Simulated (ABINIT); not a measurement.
# SnSeS (P3m1) in ABINIT: notebook, part 3 of 3

ABINIT 10.8.3 (patched build).

## (5) Single point, LDA-PZ (cell squeezed)

Input file run.abi:

```
# Pseudopotentials
pp_dirpath "./"
pseudos "Sn.upf, Se.upf, S.upf"

# Structure
acell 3.7093829301 3.7093829301 6.2780141284 Angstrom
rprim
     1.0000000000     0.0000000000     0.0000000000
    -0.5000000000     0.8660254038     0.0000000000
     0.0000000000     0.0000000000     1.0000000000
ntypat 3
znucl 50 34 16
natom 3
typat 1 2 3
xred
     0.3333333333     0.6666666667     0.0076460600
     0.0000000000     0.0000000000     0.7577104000
     0.6666666667     0.3333333333     0.2346445400
chkprim 0
chksymtnons 0
tolsym 1.0e-6

# Plane-wave basis
ecut 40.0

# k points
kptopt 1
ngkpt 6 6 3
nshiftk 1
shiftk 0.0 0.0 0.0

# Exchange and correlation
ixc 2

# Bands and occupations
nband 22
occopt 3
tsmear 0.05 eV

# SCF cycle
nstep 100
tolvrs 1.0e-10

# Output
iomode 3
prtwf 0
prtden 0
prteig 0
prtebands 0
enunit 2
prtvol 2
```

Potentials or basis: PseudoDojo NC SR LDA v0.4.1 standard.

Command:

```bash
$ abinit run.abi > log 2>&1
```

run.abo:

```text
.Version 10.8.3 of ABINIT
 Symmetries : space group P3 m 1 (#156); Bravais hP (primitive hexag.)
================================================================================
 Values of the parameters that define the memory need of the present run
     intxc =       0    ionmov =       0      iscf =       7    lmnmax =       6
     lnmax =       6     mgfft =      72  mpssoang =       3    mqgrid =    3378
     natom =       3  nloc_mem =       1    nspden =       1   nspinor =       1
    nsppol =       1      nsym =       6    n1xccc =    2501    ntypat =       3
    occopt =       3   xclevel =       1
       mpw =        6129          nfft =      115200          nkpt =          17
================================================================================
================================================================================

--------------------------------------------------------------------------------
------------- Echo of variables that govern the present computation ------------
--------------------------------------------------------------------------------
 -outvars: echo values of preprocessed input variables --------
            acell      7.0097178340E+00  7.0097178340E+00  1.1863727317E+01 Bohr
              amu      1.18710000E+02  7.89600000E+01  3.20660000E+01
          chkprim           0
      chksymtnons           0
             ecut      4.00000000E+01 Hartree
           enunit           2
              ixc           2
         kptrlatt        6    0    0      0    6    0      0    0    3
          kptrlen      3.55911820E+01
            natom           3
            nband          22
            ngfft          40      40      72
             nkpt          17
            nstep         100
             nsym           6
           ntypat           3
           occopt           3
           prtden           0
        prtebands           0
           prteig           0
           prtvol           2
            prtwf           0
            rprim      1.0000000000E+00  0.0000000000E+00  0.0000000000E+00
                      -5.0000000000E-01  8.6602540380E-01  0.0000000000E+00
[... 422 lines left out ...]
   2.13045    2.77464    5.66829    8.07938    8.78935    9.54792
 kpt#  15, nband= 22, wtk=  0.11111, kpt=  0.3333  0.1667  0.3333 (reduced coord)
 -43.52057  -43.52002  -43.48747  -43.48733  -43.47397  -17.86761  -17.79928  -17.76636
 -17.73117  -17.71438   -8.94846   -8.24374   -3.89490   -1.30083   -0.10624    0.59577
   2.22563    2.78288    5.28443    8.00544    9.04769    9.24007
 kpt#  16, nband= 22, wtk=  0.11111, kpt=  0.5000  0.1667  0.3333 (reduced coord)
 -43.52056  -43.52002  -43.48747  -43.48733  -43.47397  -17.86761  -17.79928  -17.76637
 -17.73116  -17.71438   -8.94885   -8.24084   -3.93078   -1.16685   -0.26013    0.75848
   2.08667    2.78944    5.14001    8.45602    8.69327    9.50345
 kpt#  17, nband= 22, wtk=  0.03704, kpt=  0.3333  0.3333  0.3333 (reduced coord)
 -43.52027  -43.52020  -43.48744  -43.48743  -43.47392  -17.83689  -17.83493  -17.74467
 -17.74399  -17.71896   -8.44391   -8.28980   -4.24484   -0.94066   -0.71274   -0.37572
   2.42637    2.59942    5.56943    8.52598    8.57807    9.95615
 Total charge density [el/Bohr^3]
)     Maximum=    2.4428E+00  at reduced coord.    0.9750    0.0750    0.7361
)Next maximum=    2.4428E+00  at reduced coord.    0.9250    0.0250    0.7361
)     Minimum=    1.1547E-03  at reduced coord.    0.3250    0.6500    0.4861
)Next minimum=    1.1547E-03  at reduced coord.    0.3250    0.6750    0.4861
   Integrated=    3.6000E+01

--- !EnergyTerms
iteration_state     : {dtset: 1, }
comment             : Components of total free energy in Hartree
kinetic             :  1.29291648441277E+02
hartree             :  7.09939786743787E+01
xc                  : -4.87611905401582E+01
Ewald energy        : -1.04991164544974E+02
psp_core            :  4.95634394422962E+00
local_psp           : -1.90531862394295E+02
non_local_psp       : -7.17971157089294E+01
internal            : -2.10839362128471E+02
'-kT*entropy'       : -8.08835561162060E-07
total_energy        : -2.10839362937307E+02
total_energy_eV     : -5.73723134074363E+03
band_energy         : -2.36316247997033E+01
...

 Cartesian components of stress tensor (hartree/bohr^3)
  sigma(1 1)= -1.72209358E-05  sigma(3 2)=  0.00000000E+00
  sigma(2 2)= -1.72209361E-05  sigma(3 1)=  0.00000000E+00
  sigma(3 3)= -2.78753816E-05  sigma(2 1)=  0.00000000E+00

-Cartesian components of stress tensor (GPa)         [Pressure=  6.1115E-01 GPa]
- sigma(1 1)= -5.06657422E-01  sigma(3 2)=  0.00000000E+00
- sigma(2 2)= -5.06657433E-01  sigma(3 1)=  0.00000000E+00
- sigma(3 3)= -8.20122040E-01  sigma(2 1)=  0.00000000E+00

== END DATASET(S) ==============================================================
================================================================================

 -outvars: echo values of variables after computation  --------
            acell      7.0097178340E+00  7.0097178340E+00  1.1863727317E+01 Bohr
           etotal     -2.1083936294E+02
            fcart      1.0243475460E-28  5.9140733144E-29  1.2724492469E-04
                      -3.5852164112E-28 -2.0699256601E-28 -6.5103584429E-03
                       2.5608688651E-28  1.4785183286E-28  6.3831135182E-03
            rprim      1.0000000000E+00  0.0000000000E+00  0.0000000000E+00
                      -5.0000000000E-01  8.6602540380E-01  0.0000000000E+00
                       0.0000000000E+00  0.0000000000E+00  1.0000000000E+00
           strten     -1.7220935755E-05 -1.7220936107E-05 -2.7875381563E-05
                       0.0000000000E+00  0.0000000000E+00  0.0000000000E+00
           xangst     -1.8546948432E-10  2.1416132334E+00  4.8002072707E-02
                      -1.8546916185E-10  1.0708067052E-10  4.7569165964E+00
                       1.8546914649E+00  1.0708066167E+00  1.4731017373E+00
             xred      3.3333333330E-01  6.6666666670E-01  7.6460600000E-03
                      -3.3333336091E-11  3.3333336091E-11  7.5771040000E-01
                       6.6666666663E-01  3.3333333337E-01  2.3464454000E-01
 Calculation completed.
```

Wall time 51 s (1 thread of AMD EPYC 9R45 (Zen 5), shared host); peak memory 0.11 GiB.

What came out:

```
Free energy                                           : -5737.2313 eV
Pressure                                              : 0.6 GPa
Largest force                                         : 0.335 eV/Å
Band gap on the k mesh                                : 0.89 eV, indirect (least direct gap 1.36 eV)
Valence electrons inside the program's atomic spheres : Sn 10.50; Se 13.28; S 3.86
```

Forces on the atoms (eV/Å):
```
Sn   0.000  0.000  0.007
Se   0.000  0.000 -0.335
S    0.000  0.000  0.328
```

Levels at points of the mesh, in eV from the valence-band top:
| k point | band 16 | band 17 | band 18 | band 19 | band 20 | band 21 |
| --- | --- | --- | --- | --- | --- | --- |
| (0.00, 0.00, 0.00) | -0.30 | -0.04 | -0.04 | 1.32 | 3.20 | 4.87 |
| (0.50, 0.00, 0.00) | -2.68 | -1.04 | -0.32 | 1.16 | 3.98 | 5.62 |

Caveat: spin-orbit coupling is left out, which moves the levels of the heavy elements; an odd mesh through Γ misses points on the zone boundary, where band edges often lie.

## (6) The runs side by side

| task | level | potentials or basis | cell | cutoff (eV) | cell freedom (optcell) | optimiser (ionmov) | cutoff smearing ecutsm (Ha) | force stop (Ha/bohr) | gap on the mesh (eV) | pressure (GPa) |
| --- | --- | --- | --- | --- | --- | --- | --- | --- | --- | --- |
| relaxation of cell and atoms | PBEsol | PseudoDojo NC SR PBEsol v0.4.1 standard | relaxed | 1170 | 2 | 2 | 0.5 | 2e-05 | 0.85 | 0.0 |
| single point | PBEsol | PseudoDojo NC SR PBEsol v0.4.1 standard | cell relaxed | 1170 | - | - | - | - | 0.85 | 0.0 |
| single point | LDA-PZ | PseudoDojo NC SR LDA v0.4.1 standard | cell squeezed | 1088 | - | - | - | - | 0.89 | 0.6 |

Alike in all rows: no spin polarisation; k mesh 6 × 6 × 3; smearing fermi-dirac 0.05 eV.

Caveats: spin-orbit coupling is left out, which moves the levels of the heavy elements; an odd mesh through Γ misses points on the zone boundary, where band edges often lie; this functional lacks dispersion, which binds the layers, so the pressure and a relaxed spacing across them are unreliable (some runs).

Absolute energies hang on the potentials; compare differences alone.
